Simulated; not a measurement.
# Bands of EuZn

```
Eu Zn
1.0
     3.74120    0.00000    0.00000
     0.00000    3.74120    0.00000
     0.00000    0.00000    3.74120
Eu Zn
1 1
Cartesian
  0.0000 0.0000 0.0000
  1.8706 1.8706 1.8706
```

Atoms are numbered in the order listed.

The cell is the one relaxed in the Materials Project (mp-1261), not relaxed further here; entries there can be hypothetical.

Semilocal functionals without a Hubbard term describe localised f shells poorly; where the shell is localised, the real material differs.

The magnetic state is the one reached from the start moments; no search over orders was made, so it needn't be the ground state.

Spin–orbit coupling is left out, though it moves levels of the heavy atoms by tenths of an eV or more.

Computed with an electronic-structure code, DFT, PBE, all-electron LAPW, scalar-relativistic.

The runs use a Γ-centred 10×10×10 k mesh, Fermi–Dirac smearing of 0.03 eV, basis error target 0.5 meV/atom, spin-polarised from start moments Eu1 7 μB, ending with a cell moment of 6.99 μB.

Points in fractions of the reciprocal vectors of this cell: Γ (0, 0, 0), X (0, 0.5, 0), M (0.5, 0.5, 0), R (0.5, 0.5, 0.5). The path joins them by straight lines in the order Γ–X–M–Γ–R–X–R–M; legs that retrace an earlier one aren't tabulated. Energies are in eV from the Fermi level.

(1) List the spin-up levels at M between -14 and 3.5 eV.

(2) List the spin-up levels at Γ between -14 and 3.5 eV.

(3) List the spin-down levels at M between -14 and 3.5 eV.

(4) What is the band gap?

Answers

(1) -7.01, -6.95, -6.92 (×2), -6.77, -3.84, -0.59 (×2), -0.41, -0.38 (×2), -0.25, -0.24, 0.43, 0.47 (×2), 3.18 (×2).

(2) -7.00 (×2), -6.86 (×3), -6.49, -0.39 (×3), -0.35 (×3), -0.31, 0.29 (×2).

(3) -6.99, -6.94, -6.92 (×2), -6.77, -3.64, 0.53 (×2), 1.20.

(4) none: bands cross the Fermi level, a metal.

The run behind this (2 atoms in its input) took 38 s on one thread (processor not recorded). The program was a development build.
